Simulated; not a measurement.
# YB2: course of a relaxation

Level of theory: DFT PBE, scalar-relativistic, plane waves, PAW. Settings: 420 eV cutoff, 15×15×12 k-mesh, Gaussian smearing of 0.10 eV, no spin polarisation.

What was changed in YGa2: Ga → B on all its sites, cell and atoms relaxed.

Command:

```bash
dft run input.yaml --threads 1 --pin off --max-ram 1331MiB --backend cpu --events-out ev --progress --plain --runs-dir out
```

Input:

```yaml
crystal:
  lattice:
    - [3.2864800795, 0.0, 0.0]
    - [-1.6432400398, 2.8461752379, 0.0]
    - [0.0, 0.0, 3.8715482166]
  atoms:
    - { symbol: "Y", position: [0.0, 0.0, 0.0] }
    - { symbol: B, position: [0.3333333333, 0.6666666667, 0.5] }
    - { symbol: B, position: [0.6666666667, 0.3333333333, 0.5] }
basis:
  ecutwfc: 420
kpoints:
  mp_grid: { grid: [15, 15, 12] }
hamiltonian:
  xc: pbe
scf:
  occupations: { method: gaussian, width: 0.1 }
output:
  forces: true
  stress: true
  eigenvalues: true
relax:
  adjacent_minimum: "off"
  f_tol: 0.01
  max_steps: 60
  cell: { stress_tol: 0.1 }
```

F is the free energy. Steps run on the plane waves of an earlier cell, but the last one, and at times one on the way, on a freshly chosen basis, so a repeated geometry can differ a little in energy.

Steps:

```tsv
step	F − F(1) (eV)	largest force component (eV/Å)	V (Å³/atom)	P (GPa)
1	0.0000	0.000	12.071	0.33
2	-0.0004	0.000	12.064	0.44
3	-0.0006	0.000	12.088	0.11
4	-0.0006	0.000	12.096	0.00
5	-0.0006	0.000	12.096	0.00
```

Relaxed structure:

```yaml
crystal:
  lattice:
    - [3.29457, 0.00000, 0.00000]
    - [-1.64729, 2.85318, 0.00000]
    - [0.00000, 0.00000, 3.86030]
  atoms:
    - { symbol: Y, position: [0.00000, 0.00000, 0.00000] }
    - { symbol: B, position: [0.33333, 0.66667, 0.50000] }
    - { symbol: B, position: [0.66667, 0.33333, 0.50000] }
```

Symmetry: P6/mmm, No. 191, hexagonal system. Conventional cell: a = 3.295 Å, b = 3.295 Å, c = 3.860 Å, α = 90.00°, β = 90.00°, γ = 120.00°. Y (site symmetry 6/mmm) is surrounded by 12 B at 2.71 Å. Around B (site symmetry -6m2) lie 3 B at 1.90 Å.

The run converged. The run took of the order of 28 core-seconds.